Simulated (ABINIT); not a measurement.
# ZrPbO3 in ABINIT: the effect of functional

Crystal: ZrPbO3.

```
Pb Zr O
1.0
     4.20893    0.00000    0.00000
     0.00000    4.20893    0.00000
     0.00000    0.00000    4.20893
Pb Zr O
1 1 3
Cartesian
  2.1045 2.1045 2.1045
  0.0000 0.0000 0.0000
  0.0000 2.1045 0.0000
  0.0000 0.0000 2.1045
  2.1045 0.0000 0.0000
```

The cell is a database's computed one.

Alike in all runs:

| Property | Result |
| --- | --- |
| Program | ABINIT 10.8.3 (patched build) |
| Task | band structure |
| k mesh | 6 × 6 × 6 |
| Occupations | fermi-dirac, width 0.05 eV |
| Spin | no spin polarisation |

```csv
functional,potentials or basis,cutoff,gap on the mesh (eV),pressure (GPa)
LDA,JTH PAW LDA v2.0,626 eV,2.16,-11.5
PBEsol,JTH PAW PBE v2.0,626 eV,?,?
r2SCAN,JTH PAW PBE v2.0,762 eV,2.74,-6.3
```

Question: What does the run with functional PBEsol give?

Answer: gap on the mesh 2.18 eV; pressure -7.7 GPa.

Caveats: spin-orbit coupling is left out, which as a rule narrows the gap of such compounds by several tenths of an eV; the PAW data sets were made with another functional, which shifts forces and pressure a little (some runs).

Wall-clock times with 5 atoms in the input: LDA band structure, 3.4 min; PBEsol band structure, 4.9 min; r2SCAN band structure, 18 min. They ran on one thread of AMD EPYC 7R43 (Zen 3). Launch command: `abinit run.abi > log 2>&1`. Each time covers all that its run computed. The hosts were shared with other jobs, which can slow a run.
